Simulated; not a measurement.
**Li2O: the effect of functional**

Crystal: Li2O.

```
O Li
1.0
     0.00000    2.37249    2.37249
     2.37249    0.00000    2.37249
     2.37249    2.37249    0.00000
O Li
1 2
Direct
  0.00000 0.00000 0.00000
  0.25000 0.25000 0.25000
  0.75000 0.75000 0.75000
```

The cell comes from a database or a generator and needn't be the stable form of this composition.

The cell isn't the ideal one: volume scaled by 1.06.

Alike in all runs:

* Program: an electronic-structure code
* Task: single point
* Potentials or basis: all-electron LAPW, scalar-relativistic
* Basis error allowed: 0.002 eV/atom
* k mesh: 10 × 10 × 10
* Occupations: fermi-dirac, width 0.05 eV
* Spin: no spin polarisation

**Question.** One run gave: gap on the mesh 5.37 eV; pressure -7.8 GPa. Which functional did it use?
A. r2SCAN
B. LDA
C. PBEsol

**Answer.** A.

```tsv
functional	cutoff	gap on the mesh (eV)	pressure (GPa)
LDA	243 eV (chosen from the basis error)	4.66	-11.1
PBEsol	243 eV (chosen from the basis error)	4.59	-7.3
r2SCAN	244 eV (chosen from the basis error)	5.37	-7.8
```

A k mesh can miss the band edges.

Wall times with 3 atoms in the input: LDA single point, 2.2 s; PBEsol single point, 2.3 s; r2SCAN single point, 2.9 s. They ran on 2 threads of Arm Neoverse V1. This isn't a like-for-like benchmark. The hosts were shared, and the program was a development build.
